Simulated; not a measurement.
# YN: what the sphere radii change

How much do the results for YN depend on the sphere radii?

Method: DFT, PBE, all-electron LAPW, scalar-relativistic.

## (1) The structure to begin with

The structure is cubic, space group Fm-3m (No. 225). The conventional cell has a = 4.877 Å, b = 4.877 Å, c = 4.877 Å, α = 90.00°, β = 90.00°, γ = 90.00°. Y (site symmetry m-3m) has 6 N at 2.44 Å as nearest neighbours. N (site symmetry m-3m) is surrounded by 6 Y at 2.44 Å.

As a file:

```xyz
2
Lattice="0.0000 2.4385 2.4385 2.4385 0.0000 2.4385 2.4385 2.4385 0.0000" Properties=species:S:1:pos:R:3 pbc="T T T"
Y     0.0000    0.0000    0.0000
N     2.4385    2.4385    2.4385
```

The cell comes from a crystallographic database entry that wasn't checked; take it as a given geometry, which may be far from equilibrium.

Atoms are numbered in the order of the input: Y1, N2.

## (2) With all sphere radii typed as 0.732 Å

Contents of input.yaml:

```yaml
crystal:
  lattice:
    - [0.0, 2.4385, 2.4385]
    - [2.4385, 0.0, 2.4385]
    - [2.4385, 2.4385, 0.0]
  atoms:
    - { symbol: "Y", position: [0.0, 0.0, 0.0] }
    - { symbol: "N", position: [0.5, 0.5, 0.5] }
kpoints:
  mp_grid: { grid: [9, 9, 9] }
scf:
  occupations: { method: fermi_dirac, width: 0.03 }
hamiltonian:
  xc: pbe
  pseudopotentials:
    kind: all_electron
    lapw: { basis_error: 0.0005, muffin_tin_radii: { "Y": 0.732, "N": 0.732 } }
output:
  forces: true
  stress: true
  eigenvalues: true
```

## (3) With all sphere radii typed as 0.878 Å

Edit input.yaml of step 2 so:

```diff
@@ -16,3 +16,3 @@
     kind: all_electron
-    lapw: { basis_error: 0.0005, muffin_tin_radii: { "Y": 0.732, "N": 0.732 } }
+    lapw: { basis_error: 0.0005, muffin_tin_radii: { "Y": 0.878, "N": 0.878 } }
 output:
```

## (4) With all sphere radii typed as 1.024 Å

Edit input.yaml of step 3 so:

```diff
@@ -16,3 +16,3 @@
     kind: all_electron
-    lapw: { basis_error: 0.0005, muffin_tin_radii: { "Y": 0.878, "N": 0.878 } }
+    lapw: { basis_error: 0.0005, muffin_tin_radii: { "Y": 1.024, "N": 1.024 } }
 output:
```

(Steps that only read results are left out.)

**Question.** What will these runs give? Wanted: pressure, in all runs; gap, in all runs.

The runs gave:

| quantity | value |
| --- | --- |
| largest change of energy from «all sphere radii typed as 0.732 Å» (zero smearing) | 0.0 meV/atom (all sphere radii typed as 0.878 Å) |
| pressure, in all runs (LAPW) | 2.99 GPa |
| gap, in all runs (LAPW) | 0.24 eV |

**Reading.** Across the runs the energy spans 0.0 meV/atom. A complete basis would give the same answer for any radius, so the spread shows part of the basis error. The pressure spans under 0.01 GPa (LAPW).

Time and hardware: 3 timed runs behind this (inputs of 2 atoms) took 8.6 to 37 s of wall time each, on one thread (processor not recorded). The program was a development build.
